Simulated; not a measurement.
CH in its lowest state found on the top face of a (001) slab of NbAs$_{2}$ (C2/m (No. 12)), 12 planes, outer planes Nb (top) and As (bottom); 1 a cell of 16.09 Å², its atoms last:

```yaml
crystal:
  lattice:
    - [3.41071, 0.00000, 0.00000]
    - [-1.70535, 4.71740, 0.00000]
    - [0.00000, 0.00000, 31.91952]
  atoms:
    - { symbol: As, position: [0.55759, 0.07852, 0.26629] }
    - { symbol: As, position: [0.29798, 0.55929, 0.27854] }
    - { symbol: Nb, position: [0.70914, 0.38161, 0.33774] }
    - { symbol: As, position: [0.99393, 0.95120, 0.35686] }
    - { symbol: As, position: [0.27109, 0.50552, 0.40272] }
    - { symbol: Nb, position: [0.55589, 0.07510, 0.42184] }
    - { symbol: As, position: [0.96718, 0.89858, 0.48146] }
    - { symbol: As, position: [0.70406, 0.37244, 0.49350] }
    - { symbol: Nb, position: [0.11630, 0.19733, 0.55427] }
    - { symbol: As, position: [0.40244, 0.76858, 0.56705] }
    - { symbol: As, position: [0.69102, 0.34954, 0.61970] }
    - { symbol: Nb, position: [0.96942, 0.90827, 0.63475] }
    - { symbol: C, position: [0.52991, 0.02504, 0.66726] }
    - { symbol: H, position: [0.56542, 0.11621, 0.69895] }
```

The calculation used DFT PBE, scalar-relativistic, plane waves, PAW. Cutoff 420 eV; k points 9×6×1 on the computed 14-atom cell (Γ-centred); Gaussian smearing, width 0.10 eV; no spin polarisation. A dipole correction removes the field between periodic images along c.

The clean top face has a work function of 3.94 eV. Adsorption changes the slab's dipole along +c by Δp = +0.0223 e·Å a cell (+0.11 D an adsorbate).

(1) What change of work function does the Helmholtz equation give?

(2) How does that compare with the calculation?

(3) What does the sign say about the electrons?

## Answers

(1) A sheet of dipoles makes a step in an electron's potential energy of −e·Δp/(ε0·A), and e/ε0 = 180.95 eV·Å for Δp in e·Å: −180.95 × (0.0223)/16.09 = -0.25 eV. This is the change of φ(top) − φ(bottom). If the bottom face is unmoved, φ(top) becomes 3.69 eV.

(2) φ(top) changes by -0.24 eV and φ(bottom) by +0.01 eV, so their difference changes by -0.25 eV. The bottom face hardly moves.

(3) The change of dipole points out of the surface, so the work function falls. The molecule's own dipole can set this sign. Δp also holds the adsorbate's own dipole and the moves of the surface atoms, so it isn't a charge transfer alone.

Cost: 3 runs of about 2.9 core-hours in all, on Arm Neoverse V1 (shared hosts).